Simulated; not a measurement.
RbCl, DFT, PBEsol, all-electron PAW with datasets made for the crystal, scalar-relativistic, run on 1 thread of Arm Neoverse V2 on a shared host.

The cell is COD entry 8103714, as deposited and not checked against the literature; nothing was relaxed. It differs from other determinations. The listed cell was then made from it by scaling, straining or moving an atom.

Command: `dft run input.yaml --threads 1 --pin off --max-ram 3072MiB --backend cpu --events-out ev --progress --plain --runs-dir out`

```yaml
crystal:
  lattice:
    - [0.0, 3.274, 3.20852]
    - [3.274, 0.0, 3.20852]
    - [3.274, 3.274, 0.0]
  atoms:
    - { symbol: Rb, position: [0.0, 0.0, 0.0] }
    - { symbol: Cl, position: [0.5, 0.5, 0.5] }
kpoints:
  mp_grid: { grid: [7, 7, 7] }
scf:
  occupations: { method: fermi_dirac, width: 0.02 }
hamiltonian:
  xc: pbesol
  pseudopotentials: { kind: all_electron, datasets: crystal }
output:
  forces: true
  stress: true
  eigenvalues: true
  efg: { contact_densities: true }
```

How large is the problem that the program sets up?

40 irreducible k-points, 531 plane waves at Γ, 12 bands.

About how long does it take, and how much memory does it use?

4 s of wall time for 7 SCF iterations, with a peak of 0.37 GiB. Times on shared machines scatter by tens of per cent.
